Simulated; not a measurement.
Level of theory: DFT PBE, scalar-relativistic, plane waves, PAW. Settings: cutoff 420 eV, Γ-centred meshes spaced at most about 0.3 Å⁻¹ (2π included), Gaussian smearing. No spin polarisation.

These are static total energies at zero pressure.

Two relaxed structures of Si3N4:

A.

```cif
data_structure
_symmetry_space_group_name_H-M 'P6_3/m'
_symmetry_Int_Tables_number 176
_cell_length_a 7.6635
_cell_length_b 7.6635
_cell_length_c 2.9265
_cell_angle_alpha 90.000
_cell_angle_beta 90.000
_cell_angle_gamma 120.000
_cell_volume 148.85
loop_
_atom_site_label
_atom_site_type_symbol
_atom_site_symmetry_multiplicity
_atom_site_Wyckoff_symbol
_atom_site_fract_x
_atom_site_fract_y
_atom_site_fract_z
_atom_site_occupancy
Si1 Si 6 h 0.76891 0.17501 0.25000 1
N1 N 6 h 0.03083 0.32999 0.25000 1
N2 N 2 d 0.66667 0.33333 0.25000 1
```

B.

```cif
data_structure
_symmetry_space_group_name_H-M 'Fd-3m:1'
_symmetry_Int_Tables_number 227
_cell_length_a 7.7888
_cell_length_b 7.7888
_cell_length_c 7.7888
_cell_angle_alpha 90.000
_cell_angle_beta 90.000
_cell_angle_gamma 90.000
_cell_volume 472.51
loop_
_atom_site_label
_atom_site_type_symbol
_atom_site_symmetry_multiplicity
_atom_site_Wyckoff_symbol
_atom_site_fract_x
_atom_site_fract_y
_atom_site_fract_z
_atom_site_occupancy
Si1 Si 8 b 0.25000 0.75000 0.25000 1
Si2 Si 16 c 0.62500 0.87500 0.37500 1
N1 N 32 e 0.13245 0.36755 0.13245 1
```

Question: Which would you expect to be lower, and how large is the difference?

Answer: A is lower, by 144 meV/atom. A has space group P6_3/m (No. 176), 10.6 Å³/atom and a gap of 4.27 eV on its mesh; B has space group Fd-3m (No. 227), 8.4 Å³/atom and a gap of 3.34 eV. Counting N atoms around Si (those within 1.25 times the shortest such distance or 1.15 times the sum of covalent radii; a slash parts the counts of unlike sites), A has Si 4 and B has Si 4/6. The lower one is the more open, so pressure narrows the difference. In A, Si has 4 N at 1.74–1.75 Å; N on a site of symmetry m is surrounded by 3 Si at 1.75 Å; N on a site of symmetry -6 is surrounded by 3 Si at 1.74 Å. In B, around Si on a site of symmetry -43m lie 4 N at 1.79 Å; Si on a site of symmetry -3m has 6 N at 1.89 Å; around N lie 4 Si at 1.79–1.89 Å. Origin: A, reached from a measured cell (COD); B, reached from a cell from COD that may be a prediction, among other starts.

Kohn–Sham gaps at this level usually fall short of measured ones.
